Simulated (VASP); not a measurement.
# Density of states: which mistake do these runs share?

Each of these inputs has the same fault, where another one for the same material works.

| Material | Functional | What happens |
|---|---|---|
| Be, Im-3m (no. 229) | PBEsol | stops |
| MoTe₂, P6_3/mmc (no. 194) | PBE | stops |
| V, Im-3m (no. 229) | PBE | stops |
| CaS, Fm-3m (no. 225) | PBE | stops |
| CeO₂, Fm-3m (no. 225) | LDA+U | stops |
| AlN, F-43m (no. 216) | PBE | stops |
| Ce, Fm-3m (no. 225) | PBE | stops |
| SiC, F-43m (no. 216) | r2SCAN | stops |

VASP's message: «IBZKPT: tetrahedron method fails for NKPT<4. NKPT = 1».

## Answer

Tetrahedra on too few k points. The tetrahedron method (ISMEAR = -5 or -4) interpolates between k points, and needs at least four that differ by symmetry.

The input for Be that works:

INCAR.step1:
```
SYSTEM = Be
ALGO = Normal
EDIFF = 1E-6
ENCUT = 290
GGA = PS
GGA_COMPAT = .FALSE.
ISMEAR = 1
LASPH = .TRUE.
LCHARG = .TRUE.
LREAL = .FALSE.
LWAVE = .FALSE.
NBANDS = 15
NELM = 120
PREC = Accurate
SIGMA = 0.1
```

INCAR.step2, as INCAR.step1 but for:
```
- ISMEAR = 1
- LCHARG = .TRUE.
- SIGMA = 0.1
+ EMAX = 15.971
+ EMIN = -9.029
+ ICHARG = 11
+ ISMEAR = -5
+ LCHARG = .FALSE.
+ LORBIT = 11
+ NEDOS = 2001
```

KPOINTS.step1:
```
k-points
0
Gamma
  17 17 17
```

KPOINTS.step2:
```
Automatic mesh
0
Gamma
  20 20 20
  0 0 0
```

POSCAR:
```
Be
1.0
   -1.2531209513      1.2531209513      1.2531209513
    1.2531209513     -1.2531209513      1.2531209513
    1.2531209513      1.2531209513     -1.2531209513
Be
1
Direct
    0.0000000000      0.0000000000      0.0000000000
```

Commands (each step's output is kept before the next begins):
```
cat potpaw_PBE.64/Be/POTCAR > POTCAR
cp INCAR.step1 INCAR
cp KPOINTS.step1 KPOINTS
mpirun -np 1 vasp_std > vasp.out
cp INCAR.step2 INCAR
cp KPOINTS.step2 KPOINTS
mpirun -np 1 vasp_std > vasp.out
```

k mesh: 20 × 20 × 20 becomes 1 × 1 × 1.

The faulty run was also given a lower NELM, to keep it short.
